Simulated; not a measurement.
input.yaml

```yaml
crystal:
  lattice:
    - [3.7700018307, 0.0, 0.0]
    - [-1.8850009153, 3.2649173577, 0.0]
    - [0.0, 0.0, 12.159]
  atoms:
    - { symbol: La, position: [0.0, 0.0, 0.0], spin: 1.0 }
    - { symbol: La, position: [0.0, 0.0, 0.5], spin: 1.0 }
    - { symbol: La, position: [0.3333333333, 0.6666666667, 0.75], spin: 1.0 }
    - { symbol: La, position: [0.6666666667, 0.3333333333, 0.25], spin: 1.0 }
hamiltonian:
  xc: revpbe
  pseudopotentials:
    kind: paw
    paw:
      La: "pseudopotentials/La.paw"
basis:
  ecutwfc: 420
  fft_grid_basis: typed
kpoints:
  mp_grid: { grid: [10, 10, 3], shift: [0, 0, 0] }
magnetization:
  spin_polarized: true
scf:
  occupations: { method: fermi_dirac, width: 0.05 }
relax:
  max_steps: 60
  f_tol: 0.01
  cell: {}
```

Output

```
Engine: dft, aarch64-unknown-linux-gnu
Pseudopotentials: kind: paw
Pseudopotential: La, paw, valence charge 11, recommended cutoff 420 eV (normal) 
Functional definition: revPBE
  parameter kappa = 1.245
  parameter beta = 0.06672455060314922
  exchange = pbe_x(kappa = kappa, mu = beta*pi^2/3)
  correlation = pbe_c(beta = beta)
Crystal: 4 atoms, lattice volume = 149.662 Å³
Basis set: ecut = 420 eV, 2933 PW (Γ), exchange–correlation on 54×54×180 points (8 copies of the dense FFT grid, shifted against one another)
Bands: 29, of which v1, the nominal top of the filled ones, is band 22 counted from 1 (21 counted from 0)
Symmetry: 24 space group operations
Space group: P63/mmc (ITA 194), of the structure as read, at distance tolerance 5.3e-5 Å
Magnetic group: BNS 194.263 (UNI 1493), of the structure as read, at distance tolerance 5.3e-5 Å
k-points: 28 of 300
Non-local potential: La, projectors of the file, l = 0: 3, l = 1: 2, l = 2: 2, l = 3: 3
PAW form: soft (Blöchl's): semilocal exchange-correlation on the pseudo side does not see the compensation charge
PAW frozen core: La, regenerated for the run's functional, and the local potential with it (the file was generated under x = pbe(κ = 0.804, μ = 0.2195149727645171), c = pbe(β = 0.06672455060314922))
PAW one-centre angular grid: La, 590 points (default); XC on 64 Gauss nodes
Initial density: superposition of atomic densities (chi_scale 0.1, normalization cell)
Starting moments: Σ|m| = 4 μB on 4 of 4 sites
Initial wavefunctions: pseudopotential atomic-orbital guess
Functional: x = revpbe(κ = 1.245, μ = 0.2195149727645171), c = pbe(β = 0.06672455060314922)
iter 1 solved again at ethr=1.66e-3 eV; its pass at ethr=3.10e-3 eV (dr2=7.31e-1 eV) is discarded
SCF iter   1: F=—  HF=-25027.226697 eV  |F-HF|=—  |Δ(HF+E_count)|=         —  Δρ=1.90e-2 (↑1.90e-2 ↓9.30e-3)  dr2=7.42e-1  dr2_m=1.56e-1  M=1.970 μB ∫|m|=1.970 μB  β_m=0.30  ethr=1.66e-3  ⟨swp⟩=1.0  Hψ=10820  notcnv=0
Mixer restart at iter 1: flushing history
spin=Collinear: Kerker preconditioning applied to the charge; magnetization (m = ρ↑ − ρ↓) channel mixes plain (no charge-response kernel on spin).
SCF iter   2: F=—  HF=-25027.484784 eV  |F-HF|=—  |Δ(HF+E_count)|=   2.58e-1  Δρ=1.38e-2 (↑1.38e-2 ↓7.21e-3)  dr2=3.89e-1  dr2_m=8.85e-2  M=1.744 μB ∫|m|=1.744 μB  β_m=0.65  ethr=1.66e-3  ⟨swp⟩=3.6  Hψ=2195  notcnv=0
SCF iter   3: F=—  HF=-25027.841870 eV  |F-HF|=—  |Δ(HF+E_count)|=   3.57e-1  Δρ=2.24e-3 (↑2.24e-3 ↓2.18e-3)  dr2=5.91e-3  dr2_m=5.79e-3  M=0.836 μB ∫|m|=0.836 μB  β_m=0.82  ethr=8.85e-4  ⟨swp⟩=6.5  Hψ=4354  notcnv=0  defer=2
...
SCF iter   5: F=-25027.901897 eV  HF=-25027.901897 eV  |F-HF|=3.64e-12  |Δ(HF+E_count)|=  4.00e-11  Δρ=3.44e-8 (↑3.44e-8 ↓3.16e-8)  dr2=4.84e-12  dr2_m=9.12e-13  M=-0.000 μB ∫|m|=0.000 μB  ethr=1.00e-12  ⟨swp⟩=3.1  Hψ=5094  notcnv=0
the starting moments were not kept: the SCF closed with an absolute magnetisation of 1.3e-5 μB, where they sum to 4 μB in size (4 sites). That is at most 0.1 of that sum. Measured as dr2_m measures the in/out step, that magnetisation stands 3.8e-12 eV from none, at or under the dr2_threshold of 4.0e-11 eV: it is no larger than a step whose dr2_m would equal this threshold.
SCF 4 converged in 5 iterations: F = -25027.901897 eV  dr2 = 4.84e-12
relax step   4: F+E_penalty+E_count = -25027.90189681 eV  Δ(F+E_penalty+E_count) = -1.100e-4 eV  max|allowed force component| = 2.313e-17 eV/Å  Δτ_max = 0.0000 Å  P = +0.004 GPa  Ω = 154.657 Å³  stress off target by 6.93e-3 GPa  SCF on the basis re-selected at this cell (its energy is not comparable with the rows above)  (5 SCF iters)
basis re-selected at this cell: Δ(F+E_penalty+E_count) = -1.100e-4 eV, ΔP = -0.000 GPa vs the last step (what re-selecting the basis moved, of the pressure what is left beyond the Pulay correction that the steps carried, after the strain that the cell walked since its last selection, with what the two solves' SCF thresholds leave and, on support functions, any second-order correction that the steps lacked; it is no measure of the basis error at this ecutwfc). This SCF's stress stands 6.93e-3 GPa from its target on what of the cell is left free (relax.cell.stress_tol is 5.00e-2 GPa) and its largest allowed force component is 2.31e-17 eV/Å (relax.f_tol is 1.00e-2 eV/Å): within both
SCF converged after 5 iterations
Magnetization: -0.0000 μB (22.0000 up, 22.0000 down)
Absolute magnetization: 0.0000 μB (∫|ρ↑−ρ↓|, with the PAW one-centre terms)
Spin contamination: 0.0000 ħ² per cell (⟨S²⟩ above its minimum at these occupations)
Per-site moments (μB) at R_I (Å): [(-2.343258807945837e-6, 1.5559548624131216), (-2.3432588078927438e-6, 1.5559548624131219), (2.497571171358475e-7, 1.555954862413122), (2.497571171387177e-7, 1.5559548624131216)]
Free energy (F): -25027.901897 eV
Harris-Foulkes:  -25027.901897 eV  (|F-HF|=3.64e-12)
Internal energy: -25027.845950 eV  (E = F + TS)
E sigma→0 (E₀):  -25027.873924 eV
Entropy (-TS):   -0.055946 eV (-13.987 meV/atom)
Fermi energy:    10.599840 eV
--- Per-component energies (eV) ---
  E_band       = -203.371422
  E_kinetic    = 769.233987
  E_local      = -1389.550884  (includes V_loc(G=0)·N_el)
  E_nonlocal   = 376.139358
  E_hartree    = 438.854177
  E_xc         = -556.600382
  E_vxc        = -588.098691  (∫ρ·V_xc dr)
  E_paw        = -21689.492812  (= ΣΔE_a)
  E_vpaw       = -248.803579  (= ΣTr[D̂ρ^β])
  E_aug_tail   = -0.000000  (compensation charges beyond the density's cutoff)
  E_ewald      = -2976.270108
  E_core_change = -0.159286  (= ΣΔE_core)
  E_smearing   = -0.055946  (= −TS)
  E_closure    = 0.000000  (closes the sum)
  Σ components = -25027.901897   (vs F -25027.901897, Δ=0.00e0)
--- Forces (eV/Å), atoms counted from 1 ---
  atom   1  La    -0.00000000    -0.00000000     0.00000000
  atom   2  La    -0.00000000    -0.00000000     0.00000000
  atom   3  La     0.00000000    -0.00000000     0.00000000
  atom   4  La    -0.00000000     0.00000000    -0.00000000
  max |Σ_I F_I| component: 1.85e-17 eV/Å
--- Stress (GPa, compression-positive) ---
        0.006927       0.000000       0.000000
        0.000000       0.006927      -0.000000
        0.000000      -0.000000      -0.001784
  P = ⅓ Tr σ = 0.0040 GPa (0.040 kbar)
--- Relaxed structure (3 steps of the walk, 3 accepted, 1 SCFs on fresh bases) ---
  F+E_penalty+E_count = -25027.90189681 eV   max|allowed force component| = 2.313e-17 eV/Å   (the final SCF, on the basis selected at the relaxed cell)
  cell:  # Å, volume = 154.6567 Å³
    - [3.819537145035927, -2.9246779588711497e-11, 1.4587254707298566e-33]
    - [-1.9097685724926348, 3.307816198314024, -7.29362735355255e-34]
    - [4.410635208658298e-33, 0.0, 12.240992285837786]
  atoms:
    - { symbol: La, position: [2.309599471663958e-35, -2.7650919225618745e-36, -5.13096500638552e-36] }
    - { symbol: La, position: [6.922180926068357e-35, -2.1199038073928232e-35, 0.5] }
    - { symbol: La, position: [0.33333333333333326, 0.6666666666666667, 0.75] }
    - { symbol: La, position: [0.6666666666666667, 0.3333333333333333, 0.25] }
```

Time and hardware: the revPBE relaxation behind this (4 atoms in its input) took 31 s of wall time on 4 threads (processor not recorded). The program was a development build.
